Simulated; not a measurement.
The calculation used DFT PBE, scalar-relativistic, plane waves, PAW. Cutoff 420 eV, Γ-centred meshes of about 0.25 Å⁻¹ or finer for metals and 0.3 Å⁻¹ for insulators (2π included), Gaussian smearing. No spin polarisation. Cell and atoms relax within the symmetry of the start, first on a coarse mesh.

One candidate of a structure search for BaGe was a random cell (P6_3/mmc), with a guessed size:

```
CELL_PARAMETERS angstrom
5.65489 0.00000 0.00000
-2.82745 4.89728 0.00000
0.00000 0.00000 9.41856
ATOMIC_POSITIONS crystal
Ba 0.33333 0.66667 0.55993
Ba 0.66667 0.33333 0.05993
Ba 0.66667 0.33333 0.44007
Ba 0.33333 0.66667 0.94007
Ge 0.33333 0.66667 0.25000
Ge 0.66667 0.33333 0.75000
Ge 0.00000 0.00000 0.25000
Ge 0.00000 0.00000 0.75000
```

Q: What does it relax into?

A: It goes from P6_3/mmc at 32.6 Å³/atom to P6_3/mmc at 40.9 Å³/atom. Conventional cell: a = 4.598 Å, c = 17.848 Å. Ba is surrounded by 6 Ge at 3.48 Å; around Ge on its first site lie 3 Ge at 2.65 Å and 6 Ba at 3.48 Å; around Ge on its second site lie 3 Ge at 2.65 Å and 6 Ba at 3.48 Å.

```cif
data_structure
_symmetry_space_group_name_H-M 'P6_3/mmc'
_symmetry_Int_Tables_number 194
_cell_length_a 4.5984
_cell_length_b 4.5984
_cell_length_c 17.8482
_cell_angle_alpha 90.000
_cell_angle_beta 90.000
_cell_angle_gamma 120.000
_cell_volume 326.84
loop_
_atom_site_label
_atom_site_type_symbol
_atom_site_symmetry_multiplicity
_atom_site_Wyckoff_symbol
_atom_site_fract_x
_atom_site_fract_y
_atom_site_fract_z
_atom_site_occupancy
Ba1 Ba 4 f 0.33333 0.66667 0.62366 1
Ge1 Ge 2 c 0.33333 0.66667 0.25000 1
Ge2 Ge 2 b 0.00000 0.00000 0.25000 1
```

Q: How far does this end lie above the lowest BaGe cell of the search, and what is that cell?

A: It lies 207 meV/atom above the lowest cell, into which a cell as deposited in COD also relaxes. That cell is of the CrB type. Space group Cmcm (No. 63), orthorhombic, a = 5.080 Å, b = 12.164 Å, c = 4.344 Å. Ba has 7 Ge at 3.45–3.64 Å, 2 Ba at 3.97 Å and 6 Ba at 4.33–4.34 Å; around Ge lie 2 Ge at 2.68 Å and 7 Ba at 3.45–3.64 Å. Counting Ge atoms around Ba (those within 1.25 times the shortest such distance or 1.15 times the sum of covalent radii, 1.27 where that leaves under three), the guess's end has Ba 6 and the lowest cell has Ba 7. The lowest cell has 33.6 Å³/atom and no gap on its mesh; the guess's end has none either.

The guess's end is held by its symmetry and can be a saddle point. Forms with larger cells weren't tried and may lie lower. Some candidate types were left out of the draw beforehand, so a known form may be missing.

Time and hardware: 5 of the runs behind this (inputs of 4 to 8 atoms; 1 unconverged or failed) lasted 32 to 66 s of wall time each (median 42 s), on one thread of AMD EPYC 9R45 (Zen 5). Launch command: `dft run input.yaml --threads 1 --pin off --max-ram 2560MiB --backend cpu --events-out ev --progress --plain --runs-dir out`. The hosts were shared, and the program was a development build.
